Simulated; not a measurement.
# Energy ranking of CaBi2 structures

All numbers below come from DFT PBE, scalar-relativistic, plane waves, PAW. All cells share a 420 eV cutoff and Γ-centred k meshes spaced at most about 0.3 Å⁻¹ (about 0.25 or finer for metals, 2π included). No spin polarisation.

Formation energies are uncorrected and refer to the elements' standard structures at the same level.

Temperature and zero-point effects are left out. The comparison covers the computed candidates alone. For metals, differences of a few meV/atom aren't resolved. Spin–orbit coupling, which can matter for Bi, is left out.

Invented guesses and database cells were relaxed alike, and ends that match in structure were merged. ΔE counts from the first row. Coordination counts all near atoms (those within 1.25 times the shortest distance at each site; a plus sign parts nearer from farther groups; a slash parts the counts of unlike sites). The ends were matched against large subsets of the Crystallography Open Database and the Materials Project, so a missing match doesn't prove that a structure is unreported.

```tsv
#	reached from	type and space group	atoms	Å³/atom	coordination	ΔE (meV/atom)	gap on mesh (eV)	in databases
1	a Materials Project cell	Cmcm (No. 63)	6	31.6	Ca 10+2, Bi 6+4/12	0	0.00	Materials Project, matches COD
2	quartz type (P3_121), changed on relaxing	P6_422 (No. 181)	9	31.2	Ca 10+4, Bi 10+2	86	0.00	no match
3	CaCl2 type (Pnnm), changed on relaxing	Immm (No. 71)	3	36.8	Ca 8, Bi 6	239	0.00	no match
4	TiH2 type (I4/mmm)	I4/mmm (No. 139)	3	36.6	Ca 8, Bi 6	241	0.00	no match
5	random cell	F-43m (No. 216)	3	38.1	Ca 4+6, Bi 8/4+6	260	0.00	no match
```

The lowest: Space group Cmcm (No. 63), orthorhombic, a = 4.808 Å, b = 17.234 Å, c = 4.569 Å. Ca has 10 Bi at 3.37–3.71 Å and 2 Ca at 4.10 Å; Bi on its first site has 2 Bi at 3.21 Å, 4 Ca at 3.37 Å, 2 Ca at 3.71 Å, 2 Bi at 3.81 Å and 2 Bi at 4.09 Å; Bi on its second site has 4 Bi at 3.33 Å, 4 Ca at 3.45–3.56 Å, 2 Bi at 3.81 Å and 2 Bi at 4.09 Å. Its energy over the elements is −0.55 eV/atom. It is a structure that the Crystallography Open Database (COD) lists.

```yaml
crystal:
  lattice:
    - [2.40418, -8.61699, 0.00000]
    - [2.40418, 8.61699, 0.00000]
    - [0.00000, 0.00000, 4.56901]
  atoms:
    - { symbol: Ca, position: [0.90117, 0.09883, 0.25000] }
    - { symbol: Ca, position: [0.09883, 0.90117, 0.75000] }
    - { symbol: Bi, position: [0.56543, 0.43457, 0.25000] }
    - { symbol: Bi, position: [0.43457, 0.56543, 0.75000] }
    - { symbol: Bi, position: [0.25755, 0.74245, 0.25000] }
    - { symbol: Bi, position: [0.74245, 0.25755, 0.75000] }
```

The second: Space group P6_422 (No. 181), hexagonal, a = 6.134 Å, c = 8.605 Å. Ca has 10 Bi at 3.36–3.55 Å and 4 Ca at 4.20 Å; Bi is surrounded by 5 Ca at 3.36–3.55 Å, 5 Bi at 3.38–3.59 Å and 4 Bi at 4.17–4.23 Å. Counting all near atoms, the first has Ca 10+2, Bi 6+4/12 and the second has Ca 10+4, Bi 10+2. Cells relaxed within their symmetry can be saddle points.

```
Ca Bi
1.0
     6.13360    0.00000    0.00000
    -3.06680    5.31186    0.00000
     0.00000    0.00000    8.60486
Ca Bi
3 6
Direct
  0.50000 0.00000 0.00000
  0.00000 0.50000 0.33333
  0.50000 0.50000 0.66667
  0.16889 0.33779 0.00000
  0.66221 0.83111 0.33333
  0.16889 0.83111 0.66667
  0.33779 0.16889 0.33333
  0.83111 0.66221 0.00000
  0.83111 0.16889 0.66667
```

Some types were kept out of the candidates beforehand, so the set may lack a known form.
